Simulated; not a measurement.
**Al2Pt: the effect of functional**

The system is Al2Pt.

```xyz
3
Lattice="0.0000 2.9746 2.9746 2.9746 0.0000 2.9746 2.9746 2.9746 0.0000" Properties=species:S:1:pos:R:3 pbc="T T T"
Pt    0.0000    0.0000    0.0000
Al    4.4619    4.4619    4.4619
Al    1.4873    1.4873    1.4873
```

The cell isn't the ideal one: volume scaled by 1.02.

Alike in all runs:

* Program: an electronic-structure code
* Task: single point
* Potentials or basis: all-electron LAPW, scalar-relativistic
* Cutoff: 232 eV (chosen from the basis error)
* Basis error allowed: 0.002 eV/atom
* k mesh: 8 × 8 × 8
* Occupations: fermi-dirac, width 0.05 eV
* Spin: no spin polarisation

```csv
functional,pressure (GPa)
LDA,-6.3
PBEsol,?
r2SCAN,-2.9
```

Q: What does the run with functional PBEsol give?

A: Pressure -3.5 GPa.

Wall times with 3 atoms in the input: PBEsol single point, 7.2 s; LDA single point, 7.2 s; r2SCAN single point, 9.1 s. They ran on 2 threads of Arm Neoverse V1. Each time covers all that its run computed. The hosts were shared, and the program was a development build.
